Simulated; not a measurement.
SnS:

```
CELL_PARAMETERS angstrom
11.20000 0.00000 0.00000
0.00000 3.98700 0.00000
0.00000 0.00000 4.33400
ATOMIC_POSITIONS crystal
Sn 0.88060 0.75000 0.88020
Sn 0.61940 0.25000 0.38020
Sn 0.38060 0.75000 0.61980
Sn 0.11940 0.25000 0.11980
S 0.14920 0.75000 0.52070
S 0.35080 0.25000 0.02070
S 0.64920 0.75000 0.97930
S 0.85080 0.25000 0.47930
```

Base run:

```yaml
Program: an electronic-structure code
Functional: LDA
Potentials_or_basis: built-in PAW
Cutoff: "420 eV (not typed: the program's choice for these potentials)"
k_mesh: 3 × 7 × 6
Occupations: fermi-dirac, width 0.05 eV
Spin: no spin polarisation
```

Its results: band gap on the k mesh 0.93 eV, indirect (least direct gap 0.98 eV); pressure -2.4 GPa; largest force 0.067 eV/Å.

Task: The run is repeated on the same cell with these changes: functional from LDA to PBEsol. What comes out?

Result: Band gap on the k mesh 0.89 eV, indirect (least direct gap 0.94 eV); pressure -0.8 GPa; largest force 0.068 eV/Å.

PBEsol binds less tightly than LDA, so the same cell stands under more pressure.

Caveats: the k mesh misses the band edges, so the gap on the mesh is wider than the one along the path; spin-orbit coupling is left out, which moves the levels of the heavy elements; the PAW data sets come from PBE, with cores solved anew for the run's functional, which leaves a small shift of forces and pressure.

Wall-clock times with 8 atoms in the input: PBEsol band structure, 20 s; LDA band structure, 26 s. They ran on 4 threads of Intel Xeon at 2.7 GHz. Launch command: `dft run input.yaml --threads 4 --pin off --max-ram 11264MiB --backend cpu --events-out ev --progress --plain --runs-dir out`. The times give a sense of scale, and aren't a controlled comparison. The hosts were shared, so the times are rough. The program was a development build.
